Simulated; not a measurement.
The system is RbH.

```
Rb H
1.0
     0.00000    3.01850    3.01850
     3.01850    0.00000    3.01850
     3.01850    3.01850    0.00000
Rb H
1 1
Direct
  0.00000 0.00000 0.00000
  0.50000 0.50000 0.50000
```

Program: an electronic-structure code. Alike in all runs: task single point; level HSE06 form with a typed share of exact exchange; potentials or basis built-in PAW; no spin polarisation; cell as given; k mesh 4 × 4 × 4; cutoff (eV) 420; smearing fermi-dirac 0.05 eV; the mesh is coarse, so values aren't converged.

Question: Order these runs on this cell by their band gap on the k mesh, lowest first.
A. screening (1/Å) 0.4
B. screening (1/Å) 0.1
C. screening (1/Å) 0.15
D. screening (1/Å) 0.2
E. screening (1/Å) 0.3

Answer: A (3.49 eV), E (3.68 eV), D (3.93 eV), C (4.08 eV), B (4.25 eV).

Caveats: all runs use coarse meshes.

A k mesh can miss the band edges.

Timing: 5 timed runs behind this (inputs of 2 atoms) needed 2.9 to 3 s of wall time each (median 2.9 s), on 2 threads of Intel Xeon 6975P-C (Granite Rapids). The hosts were shared with other jobs. The program was a development build.
